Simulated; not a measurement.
The system is HgS.

```xyz
2
Lattice="0.0000 2.9259 2.9259 2.9259 0.0000 2.9259 2.9259 2.9259 0.0000" Properties=species:S:1:pos:R:3 pbc="T T T"
Hg    0.0000    0.0000    0.0000
S     4.3888    4.3888    4.3888
```

Measurements of this composition are mostly on another form, of space group No. 152.

Program: an electronic-structure code. Alike in all runs: cell as given.

Q: Order these runs on this cell by their pressure, lowest first.
A. level B3LYP+D3(BJ); potentials or basis built-in PAW earlier set; spin off; k mesh 4 × 4 × 4; cutoff (eV) 690; smearing methfessel-paxton 0.1 eV; other keys hamiltonian.xc = b3lyp; mesh quality coarse
B. level BPBE+D3(BJ); potentials or basis PseudoDojo standard (PBE files); spin SOC, no magnetisation; k mesh 8 × 8 × 8; cutoff (eV) 898; smearing cold 0.025 eV; points for each segment of the path 14; mesh quality not flagged
C. level rPW86-PBE; potentials or basis built-in PAW; spin SOC, no magnetisation; k mesh 8 × 8 × 8; cutoff (eV) 420; smearing fermi-dirac 0.01 eV; mesh quality not flagged

A: B (-1.7 GPa), A (1.7 GPa), C (6.9 GPa).

Caveats: some runs use coarse meshes; the PAW data sets come from PBE, with cores solved anew for the run's functional, which leaves a small shift of forces and pressure (some runs); the potentials were made for another functional, which shifts forces and pressure (some runs); the dispersion damping was fitted for another functional or another form of the correction (some runs); the thresholds are loose for stress (some runs).

Runs at the PBE level aren't shown here.

Run times: 3 timed runs behind this (inputs of 2 atoms) needed 10 s to 2.5 min of wall time each, on one thread of Arm Neoverse V2. Among them: BPBE+D3(BJ) band structure with spin-orbit coupling, 2.5 min. Launch command: `dft run input.yaml --threads 1 --pin off --max-ram 2560MiB --backend cpu --events-out ev --progress --plain --runs-dir out`. The hosts were shared, and the program was a development build.
